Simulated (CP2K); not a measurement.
**CuCl2: band structure with r2SCAN**

CuCl2:

```xyz
3
Lattice="4.5206 0.0000 0.0000 0.0000 4.5206 0.0000 0.0000 0.0000 4.3177" Properties=species:S:1:pos:R:3 pbc="T T T"
Cu    0.0000    0.0000    0.0000
Cl    0.0000    2.2603    0.0000
Cl    2.2603    0.0000    0.0000
```

Measurements of this composition are mostly on another form, of space group No. 12.

- Program: CP2K 2026.2
- Task: band structure
- Functional: r2SCAN
- Potentials or basis: POTENTIAL_UZH Cu GTH-SCAN-q11, Cl GTH-SCAN-q7; TZVP-MOLOPT-SCAN-GTH basis
- Density cutoff: 9184 eV
- k mesh: 6 × 6 × 6
- Occupations: fermi-dirac, width 0.05 eV
- Spin: no spin polarisation
- SCF solver: diagonalisation with k points
- Quickstep method: GPW
- EPS_DEFAULT: 1.0E-9
- EPS_SCF: 1.0E-6
- MAX_SCF: 100
- SCF_GUESS: ATOMIC
- k points reduced by the point group: yes
- Mesh centred on Gamma: yes
- CHOLESKY: OFF
- EPS_EIGVAL: 1.0E-7
- MIXING METHOD: BROYDEN_MIXING
- MIXING ALPHA: 0.4
- NBUFFER: 8
- NGRIDS: 4
- Basis sets: Cu TZVP-MOLOPT-SCAN-GTH-q11, Cl TZVP-MOLOPT-SCAN-GTH-q7
- Potentials: Cu GTH-SCAN-q11 of POTENTIAL_UZH, Cl GTH-SCAN-q7 of POTENTIAL_UZH
- ADDED_MOS: [15]
- Points a segment of the path (NPOINTS): 8
- Bands added on the path: 2
- REL_CUTOFF (Ry): 60 Ry
- MIXING BETA (1/bohr): 1.5 1/bohr
- CUTOFF of the grids: 675 Ry

- Pressure: -0.7 GPa
- Band gap on the k mesh: none (metal or under the smearing width)
- Mulliken charges: Cu +0.41; Cl -0.21 e

Stress tensor (GPa, compression positive):
```
-1.01  0.00  0.00
 0.00 -1.01  0.00
 0.00  0.00 -0.15
```

Levels at the corners of the path, in eV from the Fermi level:
| point | band 11 | band 12 | band 13 | band 14 | band 15 | band 16 |
| --- | --- | --- | --- | --- | --- | --- |
| Γ | -1.13 | -0.96 | -0.96 | 2.60 | 8.16 | 10.27 |
| X | -1.09 | -0.78 | -0.73 | 5.98 | 8.45 | 8.67 |
| M | -0.76 | 0.00 | 1.93 | 6.80 | 7.78 | 8.28 |
| Γ | -1.13 | -0.96 | -0.96 | 2.60 | 8.16 | 10.27 |
| Z | -1.46 | -0.93 | -0.93 | 3.39 | 6.82 | 9.80 |
| R | -1.05 | -1.05 | -0.59 | 5.60 | 7.31 | 9.16 |
| A | -1.01 | 0.02 | 1.94 | 4.18 | 9.05 | 9.05 |
| Z | -1.46 | -0.93 | -0.93 | 3.39 | 6.82 | 9.80 |
| X | -1.09 | -0.78 | -0.73 | 5.98 | 8.45 | 8.67 |
| R | -1.05 | -1.05 | -0.59 | 5.60 | 7.31 | 9.16 |
| M | -0.76 | 0.00 | 1.93 | 6.80 | 7.78 | 8.28 |
| A | -1.01 | 0.02 | 1.94 | 4.18 | 9.05 | 9.05 |

Wall time 60 s on 1 thread of Arm Neoverse V2, on a shared host, peak memory 0.44 GiB.

Caveat: Mulliken charges move with the basis; the basis of atomic orbitals isn't converged, which shifts pressures, moduli and gaps; an odd number of electrons without spin polarisation forces a metal; a magnetic or distorted state may lie lower; the run has no spin polarisation; semilocal functionals often make such compounds metallic where correlation or magnetic order opens a gap, which also shifts bond lengths. With open d or f shells a metallic result of r2SCAN can be an artefact of self-interaction; +U or a hybrid may open a gap.
